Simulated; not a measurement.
## Which way does GaAs + YP ⇌ GaP + YAs run?

Plane-wave DFT with scalar-relativistic PAW potentials, cutoff 420 eV, Γ-centred meshes chosen by cell and gap, Gaussian smearing with energies taken to zero width. Every cell was relaxed (cell and atoms) in a run of its own, within the symmetry of its start. Functional: PBE.

Total energies hold large constants for each element; a whole number of eV per atom of each element is taken off below, which cancels in a balanced reaction.

| compound | lowest structure computed | structures tried | V (Å³/atom) | gap on mesh (eV) | E (eV per formula unit, common shift removed) |
| --- | --- | --- | --- | --- | --- |
| GaAs | F-43m | 7 | 23.71 | 0.16 | -0.8596 |
| YP | Fm-3m | 2 | 22.79 | 0.00 | -2.6854 |
| GaP | F-43m | 5 | 20.85 | 1.58 | -0.5574 |
| YAs | Fm-3m | 6 | 24.71 | 0.00 | -2.9449 |

**Question.** Work out the reaction energy at 0 K.

**Answer.** ΔE = E(GaP) + E(YAs) − E(GaAs) − E(YP) = 0.043 eV, or 4.1 kJ per mole of reaction (10.7 meV/atom). The left side is lower: Ga takes As and Y takes P. The margin is under 15 meV/atom, within the error of the functional, so another functional could turn the sign. All four are computed as solids; where they are solids at ordinary conditions entropy changes little. A lower structure that wasn't tried would shift the value, and mixed crystals may lie lower than either side.

Cost: 4 timed runs behind this (PBE cell relaxation; inputs of 2 atoms) took 2.2 to 34 s of wall time each, on 1 to 4 threads of Arm Neoverse V1 or Arm Neoverse V2. Launch command of the longest: `dft run input.yaml --threads 1 --pin off --max-ram 2560MiB --backend cpu --events-out ev --progress --plain --runs-dir out`. The hosts were shared, and the program was a development build.
